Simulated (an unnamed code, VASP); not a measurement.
# One calculation of MgTe, two programs

```
Mg Te
1.0
     0.00000    2.97240    2.97240
     2.97240    0.00000    2.97240
     2.97240    2.97240    0.00000
Mg Te
1 1
Direct
  0.00000 0.00000 0.00000
  0.50000 0.50000 0.50000
```

The cell comes from a database or a generator and needn't be the stable form of this composition.

Alike in both runs: task single point; functional PBEsol; k mesh 6 × 6 × 6; occupations gaussian, width 0.1 eV; no spin polarisation.

```csv
,VASP,unnamed code
version,VASP 6.6.1,unnamed code
potentials or method,"VASP PAW PBE potentials, release 64 (Mg, Te)","scalar-relativistic, plane waves, PAW"
plane-wave cutoff (eV),520,420
valence electrons in the cell,8,26
```

```csv
,VASP,unnamed code,unnamed code less VASP
gap on the k mesh at the Fermi level (eV),0.42,0.44,+0.017
least direct gap on the mesh (eV),2.12,2.12,-0.001
pressure (GPa),-0.9,-0.9,0.00
```

The functional is the same, so the differences come from potentials, cutoffs and numerics. The two sets of potentials don't hold the same shells in valence.

Caveats: the PAW data sets were made with another functional, which shifts forces and pressure a little (VASP); spin-orbit coupling is left out, which moves the levels of the heavy elements. A k mesh can miss the band edges.

Time and hardware:

- unnamed code: 0.41 s of wall time on 4 threads of an Arm Neoverse V2, started by `dft run input.yaml --threads 4 --pin off --max-ram 9216MiB --backend cpu --events-out ev --progress --plain --runs-dir out`.

Each run was timed once on a shared host, so it is rough. A time includes anything else that the run computed. The unnamed code was a development build. These times show the scale of the cost.
